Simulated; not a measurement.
Crystal: SnAs.

```xyz
2
Lattice="0.0000 2.8405 2.8405 2.8405 0.0000 2.8405 2.8405 2.8405 0.0000" Properties=species:S:1:pos:R:3 pbc="T T T"
Sn    0.0000    0.0000    0.0000
As    2.8405    2.8405    2.8405
```

- Program: an electronic-structure code
- Task: relaxation of cell and atoms
- Functional: BLYP
- Dispersion: D3(BJ)
- Potentials or basis: built-in PAW
- Cutoff: 420 eV (not typed: the program's choice for these potentials)
- k mesh: 8 × 8 × 8
- Occupations: fermi-dirac, width 0.05 eV
- Spin: no spin polarisation

At the start: volume 22.92 Å³/atom.

Q: Where does the relaxation end?

A: It ends after 5 steps and the volume is 23.93 Å³/atom (+4.4 %); space group Fm-3m (No. 225, to 0.05 Å).

Step by step:
```csv
step,energy change (eV),largest force (eV/Å),volume (Å³)
1,0.0000,0.0000,45.84
2,-0.0040,0.0000,49.77
3,-0.0188,0.0000,48.01
4,-0.0189,0.0000,47.86
5,-0.0194,0.0000,47.86
```

Final structure:
```
Sn As
1.0
     0.00000    2.88171    2.88171
     2.88171    0.00000    2.88171
     2.88171    2.88171    0.00000
Sn As
1 1
Cartesian
  0.0000 0.0000 0.0000
  2.8817 2.8817 2.8817
```

Caveat: the plane-wave basis is chosen anew once the cell has moved, so the energies of steps on either side of that aren't comparable; the PAW data sets come from PBE, with cores solved anew for the run's functional, which leaves a small shift of forces and pressure.

The BLYP+D3(BJ) cell relaxation behind this (2 atoms in its input) needed 4.4 s of wall time on 2 threads of Arm Neoverse V1, with a peak memory of 0.34 GiB. The command was `dft run input.yaml --threads 2 --pin off --max-ram 5632MiB --backend cpu --events-out ev --progress --plain --runs-dir out`. The host was shared with other jobs. The program was a development build.
